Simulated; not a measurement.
Trial inputs on TlSbS2

All trials start from this input:

```yaml
crystal:
  lattice:
    - [4.122701, 0.0, 0.0]
    - [0.0, 4.122701, 0.0]
    - [0.0, 0.0, 5.826779]
  atoms:
    - { symbol: Tl, position: [0.0, 0.0, 0.0] }
    - { symbol: Sb, position: [0.5, 0.5, 0.5] }
    - { symbol: S, position: [0.0, 0.0, 0.5] }
    - { symbol: S, position: [0.5, 0.5, 0.0] }
basis:
  ecutwfc: 420
kpoints:
  mp_grid: { grid: [4, 4, 4] }
hamiltonian:
  xc: pbe
scf:
  occupations: { method: gaussian, width: 0.1 }
output:
  forces: true
  stress: true
  eigenvalues: true
```

Command:

```bash
dft run input.yaml --threads 1 --pin off --max-ram 1331MiB --backend cpu --events-out ev --progress --plain --runs-dir out
```

The run converges in 7 SCF iterations on 18 irreducible k-points: pressure -0.18 GPa, no gap.

These settings were drawn at random to show what each does; none of the numbers is a converged property of the crystal. Each trial's input is given as a difference from the reference's; energies are extrapolated to zero smearing where there is one, and pressure is positive in compression.

Problem. Trial 1:

```diff
 scf:
-  occupations: { method: gaussian, width: 0.1 }
+  occupations: { method: gaussian, width: 0.038 }
```

What happens?

Solution. The run converges in 7 SCF iterations on 18 irreducible k-points: energy 0.10 meV per atom below the reference, pressure -0.18 GPa, no gap.

Problem. Trial 2:

```diff
-basis:
-  ecutwfc: 420
+basis: {}
 hamiltonian:
-  xc: pbe
+  xc: blyp
```

How does this run end?

Solution. The run converges in 7 SCF iterations on 18 irreducible k-points: pressure 4.29 GPa, no gap.

Wall times with 4 atoms in the input: PBE single point (2 runs), 3.1 to 12 s each; BLYP single point, 11 s. They ran on one thread (processor not recorded). This isn't a like-for-like benchmark. The program was a development build.
